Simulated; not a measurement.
# Ni3Pt (Pm-3m): further runs

Runs on Ni3Pt. Level: LDA. Tasks: single point, equation of state.

Everything below comes from runs of the program. Logs are shortened: lines on timing, memory, paths and dates and some standing lists are left out, and cuts for length are marked.

## 1. The crystal as given

Symmetry: Pm-3m, No. 221, cubic system. Conventional cell: a = 3.625 Å, b = 3.625 Å, c = 3.625 Å, α = 90.00°, β = 90.00°, γ = 90.00°. Around Pt (site symmetry m-3m) lie 12 Ni at 2.56 Å. Around Ni (site symmetry 4/mmm) lie 4 Pt at 2.56 Å and 8 Ni at 2.56 Å.

The cell comes from a database or a generator and needn't be the stable form of this composition.

## 2. Single point, LDA, collinear spin, ferromagnetic start, 11.19 Å³/atom (volume scaled by 0.94)

input.yaml

```yaml
crystal:
  lattice:
    - [3.5505752776, 0.0, 0.0]
    - [0.0, 3.5505752776, 0.0]
    - [0.0, 0.0, 3.5505752776]
  atoms:
    - { symbol: Pt, position: [0.0, 0.0, 0.0] }
    - { symbol: Ni, position: [0.5, 0.5, 0.0], spin: 1.0 }
    - { symbol: Ni, position: [0.0, 0.5, 0.5], spin: 1.0 }
    - { symbol: Ni, position: [0.5, 0.0, 0.5], spin: 1.0 }
hamiltonian:
  xc: lda
  pseudopotentials: { kind: paw }
magnetization:
  spin_polarized: true
kpoints:
  mp_grid: { grid: [7, 7, 7] }
scf:
  occupations: { method: fermi_dirac, width: 0.05 }
output:
  forces: true
  stress: true
  eigenvalues: true
```

Potentials or basis: built-in PAW.

On the command line:

```bash
$ dft run input.yaml --threads 2 --pin off --max-ram 5632MiB --backend cpu --events-out ev --progress --plain --runs-dir out
```

Standard output:

```text
Warning: RAYON_NUM_THREADS=2 ignored (pool sized by the plan → 2); use --threads N
Engine: dft, x86_64-unknown-linux-gnu
Pseudopotentials: kind: paw
Pseudopotential: Pt, paw, valence charge 18, recommended cutoff 420 eV (normal), Pt.paw
Pseudopotential: Ni, paw, valence charge 18, recommended cutoff 420 eV (normal), Ni.paw
Functional definition: SPW92
  exchange = slater_x
  correlation = pw_c
Crystal: 4 atoms, lattice volume = 44.761 Å³
Basis set: ecut = 420 eV, 895 PW (Γ)
Bands: 45, of which v1, the nominal top of the filled ones, is band 36 counted from 1 (35 counted from 0)
Symmetry: 48 space group operations
Space group: Pm-3m (ITA 221), of the structure as read, at distance tolerance 3.6e-5 Å
Magnetic group: BNS 221.92 (UNI 1594), of the structure as read, at distance tolerance 3.6e-5 Å
k-points: 20 of 343
Non-local potential: Pt, projectors of the file, l = 0: 3, l = 1: 2, l = 2: 2, l = 3: 1
Non-local potential: Ni, projectors of the file, l = 0: 3, l = 1: 2, l = 2: 3, l = 3: 1
PAW form: soft (Blöchl's): semilocal exchange-correlation on the pseudo side does not see the compensation charge
PAW frozen core: Pt, regenerated for the run's functional, and the local potential with it (the file was generated under x = pbe(κ = 0.804, μ = 0.2195149727645171), c = pbe(β = 0.06672455060314922))
PAW frozen core: Ni, regenerated for the run's functional, and the local potential with it (the file was generated under x = pbe(κ = 0.804, μ = 0.2195149727645171), c = pbe(β = 0.06672455060314922))
PAW one-centre angular grid: Pt, 590 points (default); XC on 64 Gauss nodes
PAW one-centre angular grid: Ni, 590 points (default); XC on 64 Gauss nodes
Initial density: superposition of atomic densities (chi_scale 0.1, normalization cell)
Starting moments: Σ|m| = 3 μB on 3 of 4 sites
Initial wavefunctions: pseudopotential atomic-orbital guess
Functional: x = slater, c = lda
[... 14 lines left out ...]
SCF iter  11: F=—  HF=-29565.390172 eV  |F-HF|=—  |Δ(HF+E_count)|=   3.56e-5  Δρ=1.40e-4 (↑7.29e-5 ↓1.40e-4)  dr2=1.08e-5  dr2_m=5.64e-7  M=1.863 μB ∫|m|=2.027 μB  β_m=0.94  ethr=2.99e-7  ⟨swp⟩=2.0  Hψ=2287  notcnv=0  defer=90
SCF iter  12: F=—  HF=-29565.390171 eV  |F-HF|=—  |Δ(HF+E_count)|=   8.45e-7  Δρ=1.62e-5 (↑1.62e-5 ↓1.06e-5)  dr2=1.29e-7  dr2_m=4.26e-8  M=1.863 μB ∫|m|=2.027 μB  β_m=0.97  ethr=1.50e-8  ⟨swp⟩=2.0  Hψ=2347  notcnv=0  defer=90
SCF iter  13: F=—  HF=-29565.390171 eV  |F-HF|=—  |Δ(HF+E_count)|=   1.01e-9  Δρ=4.39e-6 (↑2.59e-6 ↓4.39e-6)  dr2=1.46e-8  dr2_m=3.94e-10  M=1.863 μB ∫|m|=2.027 μB  β_m=0.96  ethr=1.79e-10  ⟨swp⟩=2.0  Hψ=2585  notcnv=0  defer=90
SCF iter  14: F=-29565.390171 eV  HF=-29565.390171 eV  |F-HF|=1.38e-9  |Δ(HF+E_count)|=   2.19e-9  Δρ=1.79e-6 (↑6.55e-7 ↓1.79e-6)  dr2=1.76e-9  dr2_m=1.57e-10  M=1.863 μB ∫|m|=2.027 μB  ethr=2.03e-11  ⟨swp⟩=7.5  Hψ=7162  notcnv=0
SCF 1 converged in 14 iterations: F = -29565.390171 eV  dr2 = 1.76e-9
SCF converged after 14 iterations
Magnetization: 1.8629 μB (36.9315 up, 35.0685 down)
Absolute magnetization: 2.0293 μB (∫|ρ↑−ρ↓|, with the PAW one-centre terms)
Spin contamination: 0.0110 ħ² per cell (⟨S²⟩ above its minimum at these occupations)
Per-site moments (μB) at R_I (Å): [(0.2659041762275713, 1.035637290560511), (0.5549169174887405, 1.035637290560511), (0.5549169174887404, 1.035637290560511), (0.5549169174887403, 1.035637290560511)]
Free energy (F): -29565.390171 eV
Harris-Foulkes:  -29565.390171 eV  (|F-HF|=1.38e-9)
Internal energy: -29565.333352 eV  (E = F + TS)
E sigma→0 (E₀):  -29565.361762 eV
Entropy (-TS):   -0.056819 eV (-14.205 meV/atom)
Fermi energy:    21.048264 eV
--- Per-component energies (eV) ---
  E_band       = -866.516358
  E_kinetic    = 1494.235824
  E_local      = -11525.964355  (includes V_loc(G=0)·N_el)
  E_nonlocal   = 2124.198275
  E_hartree    = 4774.942372
  E_xc         = -517.580240
  E_vxc        = -635.712034  (∫ρ·V_xc dr)
  E_paw        = -13867.839755  (= ΣΔE_a)
  E_vpaw       = -1873.155318  (= ΣTr[D̂ρ^β])
  E_aug_tail   = 0.001292  (compensation charges beyond the density's cutoff)
  E_ewald      = -12049.092995
  E_core_change = 1.766231  (= ΣΔE_core)
  E_smearing   = -0.056819  (= −TS)
  E_closure    = -0.000000  (closes the sum)
  Σ components = -29565.390171   (vs F -29565.390171, Δ=0.00e0)
--- Forces (eV/Å), atoms counted from 1 ---
  atom   1  Pt    -0.00000000     0.00000000     0.00000000
  atom   2  Ni     0.00000000    -0.00000000    -0.00000000
  atom   3  Ni     0.00000000     0.00000000    -0.00000000
  atom   4  Ni     0.00000000    -0.00000000     0.00000000
  max |Σ_I F_I| component: 9.02e-29 eV/Å
--- Stress (GPa, compression-positive) ---
        2.715122       0.000000       0.000000
       -0.000000       2.715122       0.000000
        0.000000       0.000000       2.715122
  P = ⅓ Tr σ = 2.7151 GPa (27.151 kbar)
--- Band table (eV; the first three rows and the last of 40) ---
  k-point 0 ↑: bands = ["-81.6999", "-81.6684", "-81.6684", "-77.8769", "-42.5741", "-42.5741", "-42.5741", "-42.5084", "-42.5084", "-42.5084", "-42.4195", "-42.4195", "-42.4195", "-32.0162", "-32.0162", "-32.0162", "10.9982", "14.5137", "14.5137", "15.5664", "15.5664", "15.5664", "16.2833", "18.4003", "18.4003", "18.4003", "19.7485", "19.7485", "20.4515", "20.6176", "20.6176", "20.6176", "20.8884", "20.8884", "21.3336", "21.3336", "21.3336", "23.2212", "23.2212", "23.2212", "29.8585", "32.0438", "32.0438", "33.8169", "33.8169"]
  k-point 1 ↑: bands = ["-81.6985", "-81.6698", "-81.6684", "-77.8769", "-42.5702", "-42.5702", "-42.5680", "-42.5095", "-42.5095", "-42.5087", "-42.4258", "-42.4222", "-42.4222", "-32.0196", "-32.0165", "-32.0165", "11.2832", "14.6490", "14.6770", "15.6508", "15.6793", "15.6793", "16.3732", "18.2886", "18.4818", "18.4818", "19.6394", "19.7880", "20.1105", "20.1105", "20.3498", "20.6179", "20.6959", "20.7772", "20.7997", "20.7997", "21.3272", "22.1018", "24.2930", "24.2930", "30.3475", "31.6914", "32.9960", "33.7575", "33.7575"]
  k-point 2 ↑: bands = ["-81.6947", "-81.6735", "-81.6684", "-77.8769", "-42.5600", "-42.5600", "-42.5519", "-42.5131", "-42.5131", "-42.5093", "-42.4424", "-42.4284", "-42.4284", "-32.0272", "-32.0174", "-32.0174", "12.0840", "14.9884", "14.9887", "15.8714", "16.0030", "16.0030", "16.6307", "18.0061", "18.6899", "18.6899", "19.0350", "19.0350", "19.3357", "19.8862", "20.0284", "20.0474", "20.2490", "20.2490", "20.3294", "20.5683", "20.6184", "21.3140", "26.1381", "26.1381", "30.6697", "31.0433", "32.5115", "32.5115", "33.3387"]
  k-point 19 ↓: bands = ["-81.0082", "-81.0066", "-81.0066", "-77.7217", "-41.9404", "-41.9395", "-41.9395", "-41.9138", "-41.8211", "-41.8211", "-41.8202", "-41.7425", "-41.7425", "-31.8454", "-31.8445", "-31.8445", "14.7875", "14.8870", "14.8870", "15.8527", "17.6876", "17.6876", "18.7210", "18.9059", "18.9059", "19.0291", "19.0291", "19.1493", "19.7183", "19.8651", "19.8651", "19.8913", "21.0354", "21.0777", "21.0777", "21.3627", "21.3627", "22.0848", "22.0848", "22.1728", "26.8384", "28.4727", "28.4727", "29.1736", "40.0782"]
```

Wall time 3 s (2 threads of Intel Xeon 6975P-C (Granite Rapids), shared host); peak memory 0.47 GiB.

What came out:

```yaml
Free_energy: -29565.3902 eV
Pressure: 2.7 GPa
Band_gap_on_the_k_mesh: none (metal or under the smearing width)
Net_moment: 1.86 μB per cell
Absolute_moment: 2.03 μB per cell
Site_moments: Pt +0.27; Ni +0.55 μB
```

Caveat: the PAW data sets come from PBE, with cores solved anew for the run's functional, which leaves a small shift of forces and pressure.

## 3. Single point, LDA, collinear spin, ferromagnetic start, 11.43 Å³/atom (volume scaled by 0.96)

Edit input.yaml of step 2 so:

```diff
@@ -2,5 +2,5 @@
   lattice:
-    - [3.5505752776, 0.0, 0.0]
-    - [0.0, 3.5505752776, 0.0]
-    - [0.0, 0.0, 3.5505752776]
+    - [3.5755801527, 0.0, 0.0]
+    - [0.0, 3.5755801527, 0.0]
+    - [0.0, 0.0, 3.5755801527]
   atoms:
```

Potentials or basis: built-in PAW.

On the command line:

```bash
$ dft run input.yaml --threads 2 --pin off --max-ram 5632MiB --backend cpu --events-out ev --progress --plain --runs-dir out
```

Wall time 3.4 s (2 threads of Intel Xeon 6975P-C (Granite Rapids), shared host); peak memory 0.46 GiB.

The run converged. Its results:

| Item | Value |
| --- | --- |
| Free energy | -29565.3896 eV |
| Pressure | -2.8 GPa |
| Band gap on the k mesh | none (metal or under the smearing width) |
| Net moment | 1.92 μB per cell |
| Absolute moment | 2.10 μB per cell |
| Site moments | Pt +0.27; Ni +0.57 μB |

Caveat: the PAW data sets come from PBE, with cores solved anew for the run's functional, which leaves a small shift of forces and pressure.

## 4. Single point, LDA, collinear spin, ferromagnetic start, 11.67 Å³/atom (volume scaled by 0.98)

Edit input.yaml of step 3 so:

```diff
@@ -2,5 +2,5 @@
   lattice:
-    - [3.5755801527, 0.0, 0.0]
-    - [0.0, 3.5755801527, 0.0]
-    - [0.0, 0.0, 3.5755801527]
+    - [3.6002401054, 0.0, 0.0]
+    - [0.0, 3.6002401054, 0.0]
+    - [0.0, 0.0, 3.6002401054]
   atoms:
```

On the command line:

```bash
$ dft run input.yaml --threads 2 --pin off --max-ram 5632MiB --backend cpu --events-out ev --progress --plain --runs-dir out
```

Wall time 3.3 s (2 threads of Intel Xeon 6975P-C (Granite Rapids), shared host); peak memory 0.46 GiB.

Results (log left out):

```
Free energy            : -29565.3580 eV
Pressure               : -7.7 GPa
Band gap on the k mesh : none (metal or under the smearing width)
Net moment             : 1.96 μB per cell
Absolute moment        : 2.15 μB per cell
Site moments           : Pt +0.28; Ni +0.59 μB
```

Caveat: the PAW data sets come from PBE, with cores solved anew for the run's functional, which leaves a small shift of forces and pressure.

## 5. Single point, LDA, collinear spin, ferromagnetic start, 11.90 Å³/atom

Edit input.yaml of step 4 so:

```diff
@@ -2,5 +2,5 @@
   lattice:
-    - [3.6002401054, 0.0, 0.0]
-    - [0.0, 3.6002401054, 0.0]
-    - [0.0, 0.0, 3.6002401054]
+    - [3.62456679, 0.0, 0.0]
+    - [0.0, 3.62456679, 0.0]
+    - [0.0, 0.0, 3.62456679]
   atoms:
```

On the command line:

```bash
$ dft run input.yaml --threads 2 --pin off --max-ram 5632MiB --backend cpu --events-out ev --progress --plain --runs-dir out
```

Run time: 3.3 s. Hardware: 2 threads of Intel Xeon 6975P-C (Granite Rapids), shared host; peak memory 0.47 GiB.

It converged, with:

| Quantity | Value |
| --- | --- |
| Free energy | -29565.2990 eV |
| Pressure | -12.0 GPa |
| Band gap on the k mesh | none (metal or under the smearing width) |
| Net moment | 2.00 μB per cell |
| Absolute moment | 2.19 μB per cell |
| Site moments | Pt +0.28; Ni +0.60 μB |

Caveat: the PAW data sets come from PBE, with cores solved anew for the run's functional, which leaves a small shift of forces and pressure.

## 6. Single point, LDA, collinear spin, ferromagnetic start, 12.14 Å³/atom (volume scaled by 1.02)

Edit input.yaml of step 5 so:

```diff
@@ -2,5 +2,5 @@
   lattice:
-    - [3.62456679, 0.0, 0.0]
-    - [0.0, 3.62456679, 0.0]
-    - [0.0, 0.0, 3.62456679]
+    - [3.6485712431, 0.0, 0.0]
+    - [0.0, 3.6485712431, 0.0]
+    - [0.0, 0.0, 3.6485712431]
   atoms:
```

Potentials or basis: built-in PAW.

On the command line:

```bash
$ dft run input.yaml --threads 2 --pin off --max-ram 5632MiB --backend cpu --events-out ev --progress --plain --runs-dir out
```

It took 3 s on 2 threads of Intel Xeon 6975P-C (Granite Rapids), shared host; peak memory 0.47 GiB.

Results (log left out):

```yaml
Free_energy: -29565.2159 eV
Pressure: -15.8 GPa
Band_gap_on_the_k_mesh: none (metal or under the smearing width)
Net_moment: 2.03 μB per cell
Absolute_moment: 2.23 μB per cell
Site_moments: Pt +0.28; Ni +0.61 μB
```

Caveat: the PAW data sets come from PBE, with cores solved anew for the run's functional, which leaves a small shift of forces and pressure.

## 7. Single point, LDA, collinear spin, ferromagnetic start, 12.38 Å³/atom (volume scaled by 1.04)

Edit input.yaml of step 6 so:

```diff
@@ -2,5 +2,5 @@
   lattice:
-    - [3.6485712431, 0.0, 0.0]
-    - [0.0, 3.6485712431, 0.0]
-    - [0.0, 0.0, 3.6485712431]
+    - [3.6722639281, 0.0, 0.0]
+    - [0.0, 3.6722639281, 0.0]
+    - [0.0, 0.0, 3.6722639281]
   atoms:
@@ -23 +23,5 @@
   eigenvalues: true
+  write_density: true
+  write_potential: true
+  elf: true
+  volumetric_format: npy
```

On the command line:

```bash
$ dft run input.yaml --threads 2 --pin off --max-ram 5632MiB --backend cpu --events-out ev --progress --plain --runs-dir out
```

Run time: 3.7 s. Hardware: 2 threads of Intel Xeon 6975P-C (Granite Rapids), shared host; peak memory 0.47 GiB.

Results (log left out):

```yaml
Free_energy: -29565.1116 eV
Pressure: -19.2 GPa
Band_gap_on_the_k_mesh: none (metal or under the smearing width)
Net_moment: 2.06 μB per cell
Absolute_moment: 2.28 μB per cell
Site_moments: Pt +0.28; Ni +0.62 μB
```

Caveat: the PAW data sets come from PBE, with cores solved anew for the run's functional, which leaves a small shift of forces and pressure.

## 8. Single point, LDA, collinear spin, ferromagnetic start, 12.62 Å³/atom (volume scaled by 1.06)

Edit input.yaml of step 7 so:

```diff
@@ -2,5 +2,5 @@
   lattice:
-    - [3.6722639281, 0.0, 0.0]
-    - [0.0, 3.6722639281, 0.0]
-    - [0.0, 0.0, 3.6722639281]
+    - [3.6956547748, 0.0, 0.0]
+    - [0.0, 3.6956547748, 0.0]
+    - [0.0, 0.0, 3.6956547748]
   atoms:
```

On the command line:

```bash
$ dft run input.yaml --threads 2 --pin off --max-ram 5632MiB --backend cpu --events-out ev --progress --plain --runs-dir out
```

Wall time 3.5 s (2 threads of Intel Xeon 6975P-C (Granite Rapids), shared host); peak memory 0.48 GiB.

It converged, with:

```yaml
Free_energy: -29564.9888 eV
Pressure: -22.1 GPa
Band_gap_on_the_k_mesh: none (metal or under the smearing width)
Net_moment: 2.11 μB per cell
Absolute_moment: 2.33 μB per cell
Site_moments: Pt +0.29; Ni +0.64 μB
```

Caveat: the PAW data sets come from PBE, with cores solved anew for the run's functional, which leaves a small shift of forces and pressure.

## 9. Equation of state, LDA, collinear spin, ferromagnetic start

Potentials or basis: built-in PAW.

No new run: the results of the series are fitted here.

What came out:

```
Equilibrium volume                      : 11.30 Å³/atom
Bulk modulus                            : 265 GPa
Pressure derivative of the bulk modulus : 5.0
```

Energy against volume, from the lowest point:
| volume (Å³/atom) | energy (meV/atom) |
| --- | --- |
| 11.190 | 0.00 |
| 11.428 | 0.15 |
| 11.666 | 8.05 |
| 11.904 | 22.80 |
| 12.143 | 43.57 |
| 12.381 | 69.64 |
| 12.619 | 100.35 |

The run has no spin-orbit coupling, so splittings on Pt are missing.
